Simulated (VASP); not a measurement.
The system is AlRh.

```
Rh Al
1.0
     2.97732    0.00000    0.00000
     0.00000    2.97732    0.00000
     0.00000    0.00000    2.97732
Rh Al
1 1
Direct
  0.50000 0.50000 0.50000
  0.00000 0.00000 0.00000
```

The cell comes from a database or a generator and needn't be the stable form of this composition.

Base run:

| Property | Result |
| --- | --- |
| Program | VASP 6.6.1 |
| Functional | revPBE |
| Potentials or basis | VASP PAW PBE potentials, release 64 (Rh_pv, Al) |
| Cutoff | 520 eV |
| k mesh | 9 × 9 × 9 |
| Occupations | fermi-dirac, width 0.05 eV |
| Spin | no spin polarisation |

Its results: pressure 7.5 GPa.

The run is repeated on the same cell with these changes: functional from revPBE to BLYP. What comes out?

Pressure 12.1 GPa.

Caveats: the PAW data sets were made with another functional, which shifts forces and pressure a little.

Wall-clock times with 2 atoms in the input: revPBE band structure, 16 s; BLYP band structure, 25 s. They ran on one MPI rank of AMD EPYC 9R45 (Zen 5). The times give a sense of scale, and aren't a controlled comparison. The hosts were shared, so the times are rough.
